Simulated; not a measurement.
Input of a run:

Contents of input.yaml:

```yaml
crystal:
  lattice:
    - [3.158743, 0.0, 0.0]
    - [0.0, 3.158743, 0.0]
    - [0.0, 0.0, 4.459663]
  atoms:
    - { symbol: Zr, position: [0.0, 0.0, 0.0] }
    - { symbol: Ti, position: [0.5, 0.5, 0.5] }
    - { symbol: "N", position: [0.5, 0.5, 0.0] }
    - { symbol: "N", position: [0.0, 0.0, 0.5] }
kpoints:
  mp_grid: { grid: [8, 8, 6] }
scf:
  occupations: { method: fermi_dirac, width: 0.05 }
hamiltonian:
  xc: pbesol
  pseudopotentials: { kind: all_electron, lapw: { basis_error: 0.002 } }
output: {}
phonons:
  method: fd
  supercell: [1, 1, 1]
```

Potentials or basis: all-electron LAPW, scalar-relativistic.

The run is started by

```console
$ dft run input.yaml --threads 2 --pin off --max-ram 8192MiB --backend cpu --events-out ev --progress --plain --runs-dir out
```

(1) What does it give for the highest phonon frequency at Γ?

(2) What does it give for the band gap on the k mesh?

## Answers

(1) 538 cm⁻¹.

(2) none (metal or under the smearing width).

Caveat: a metal's response needs a denser mesh.

Time and hardware: the PBEsol phonon run behind this took 3.4 min on 2 threads of Arm Neoverse V2, with a peak memory of 0.65 GiB. The host was shared, and the program was a development build.
